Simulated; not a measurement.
# LiH: the effect of functional

LiH:

```
CELL_PARAMETERS angstrom
0.00000 2.07670 2.07670
2.07670 0.00000 2.07670
2.07670 2.07670 0.00000
ATOMIC_POSITIONS crystal
Li 0.00000 0.00000 0.00000
H 0.50000 0.50000 0.50000
```

The cell isn't the ideal one: volume scaled by 1.06.

Alike in all runs:

```yaml
Program: an electronic-structure code
Task: single point
Potentials_or_basis: all-electron LAPW, scalar-relativistic
Basis_error_allowed: 0.001 eV/atom
k_mesh: 11 × 11 × 11
Occupations: fermi-dirac, width 0.05 eV
Spin: no spin polarisation
```

Task: One run gave: gap on the mesh 2.88 eV; pressure -5.4 GPa. Which functional did it use?
A. r2SCAN
B. PBEsol
C. LDA

Result: C.

```csv
functional,cutoff,gap on the mesh (eV),pressure (GPa)
LDA,168 eV (chosen from the basis error),2.88,-5.4
PBEsol,168 eV (chosen from the basis error),3.01,-3.9
r2SCAN,169 eV (chosen from the basis error),3.87,-3.3
```

Caveats: an odd mesh through Γ misses points on the zone boundary, where band edges often lie.

Runs at the PBE level aren't shown here.

Wall times with 2 atoms in the input: LDA single point, 1.6 s; PBEsol single point, 1.6 s; r2SCAN single point, 2.2 s. They ran on one thread of Arm Neoverse V1. The times give a sense of scale, and aren't a controlled comparison. The hosts were shared, and the program was a development build.
